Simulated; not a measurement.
Crystal: VRu.

```
Ru V
1.0
     2.99000    0.00000    0.00000
     0.00000    2.99000    0.00000
     0.00000    0.00000    2.99000
Ru V
1 1
Direct
  0.00000 0.00000 0.00000
  0.50000 0.50000 0.50000
```

Base run:

```yaml
Program: an electronic-structure code
Functional: PBE
Potentials_or_basis: built-in PAW
Cutoff: "420 eV (not typed: the program's choice for these potentials)"
k_mesh: 8 × 8 × 8
Occupations: fermi-dirac, width 0.05 eV
Spin: collinear spin, ferromagnetic start
Starting_moments: "[2.0, 4.0] μB"
Fixed_moment: 6 μB
```

Its results: pressure 61.4 GPa; site moments Ru +2.31; V +2.61 μB.

The run is repeated on the same cell with these changes: fixed moment from 6 μB to 0.8 μB; moments at the start from [2.0, 4.0] to [0.27, 0.53]. What comes out?

Pressure 5.2 GPa; site moments Ru -0.03; V +0.73 μB.

Caveats: the total moment is fixed, so each spin has its own Fermi level; the thresholds are loose for stress; the pressure on the cell as given is tens of GPa (some runs).

Run times: two timed runs behind this (PBE single point; inputs of 2 atoms) took 1.7 s of wall time each, on 2 threads of Arm Neoverse V1. The hosts were shared, and the program was a development build.
